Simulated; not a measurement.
## Field gradients at the nuclei in SrTi4P6O24

The cell is a Materials Project structure (computed, not necessarily an observed phase), atoms as given.

```cif
data_SrTi4P6O24
_symmetry_space_group_name_H-M 'R-3:H'
_symmetry_Int_Tables_number 148
_cell_length_a 8.4799
_cell_length_b 8.4799
_cell_length_c 22.7759
_cell_angle_alpha 90.000
_cell_angle_beta 90.000
_cell_angle_gamma 120.000
loop_
_atom_site_label
_atom_site_type_symbol
_atom_site_symmetry_multiplicity
_atom_site_Wyckoff_symbol
_atom_site_fract_x
_atom_site_fract_y
_atom_site_fract_z
Sr Sr 3 a 0.0000 0.0000 0.0000
Ti2 Ti 6 c 0.0000 0.0000 0.3561
Ti4 Ti 6 c 0.0000 0.0000 0.8503
P P 18 f 0.0478 0.3844 0.4149
O12 O 18 f 0.7869 0.8482 0.4021
O18 O 18 f 0.1541 0.6698 0.5759
O23 O 18 f 0.6829 0.1547 0.5279
O29 O 18 f 0.1477 0.9330 0.6964
```

One atom of each set is listed; the run and its k-mesh use a cell of 35 atoms with edges of 9.03, 9.03, 9.03 Å.

All values are calculated (DFT, r2SCAN, plane waves and PAW, scalar-relativistic, 500 eV cutoff, Γ-centred 3×3×3 k-points, Fermi–Dirac smearing 0.02 eV), not measured.

C_Q = eQV_zz/h, which is 24.18 MHz for Q = 1 b and V_zz = 10²¹ V/m²; η = (V_xx − V_yy)/V_zz.

87Sr: I = 9/2, Q = 305.0 mb; ⁴⁷Ti: I = 5/2, Q = 302.0 mb; ¹⁷O: I = 5/2, Q = -25.58 mb. Nuclear quadrupole moments: year-2017 set (Pyykkö).

```
site  atoms                                                     first shell  V_xx, V_yy, V_zz (10²¹ V/m²)     η  C_Q (MHz)
  Sr      1                                                   6 O at 2.57 Å            6.48, 6.48, -12.96  0.00      -95.6
 Ti2      2                                              6 O at 1.92–2.01 Å            -0.40, -0.40, 0.79  0.00       5.77
 Ti4      2                                              6 O at 1.89–2.04 Å             0.29, 0.29, -0.57  0.00      -4.17
   P      6                                              4 O at 1.54–1.55 Å            -0.31, -0.63, 0.94  0.34          –
 O12      6                       1 P at 1.54 Å, 1 Ti at 1.92 Å, angle 151°            -4.53, -5.37, 9.90  0.08      -6.12
 O18      6  1 P at 1.55 Å, 1 Ti at 2.04 Å, angle 144°; also 1 Sr at 2.57 Å            -3.40, -6.46, 9.85  0.31      -6.10
 O23      6                       1 P at 1.55 Å, 1 Ti at 1.89 Å, angle 154°            -4.48, -5.36, 9.85  0.09      -6.09
 O29      6                       1 P at 1.54 Å, 1 Ti at 2.01 Å, angle 145°            -3.86, -5.87, 9.73  0.21      -6.02
```

An axis of threefold or higher order runs through Sr, Ti2 and Ti4, so V_zz lies along it and η is zero. At O12, O18, O23 and O29 V_zz points along the shorter of its two bonds, to P (within 7°) in each case.

P has no stable isotope with a ground-state quadrupole moment in the table, so no C_Q is given.

At this cell the principal stresses reach 5 GPa in size with r2SCAN, which can matter for small gradients. The largest force is 0.3 eV/Å, so the atoms aren't at the calculated equilibrium and relaxing them would move these values. Without spin–orbit coupling (the program notes it for Sr) the gradients can shift by some per cent, and by up to a factor of two, as the program warns.

The run took 78 s of wall time (77 s of CPU time) and 2.4 GiB at its peak, on 1 thread of Intel Xeon 6975P-C (Granite Rapids) (x86_64; 16 cores open to the job, memory cap 2.5 GiB, no GPU), a shared host with a load of 0.6 a core.
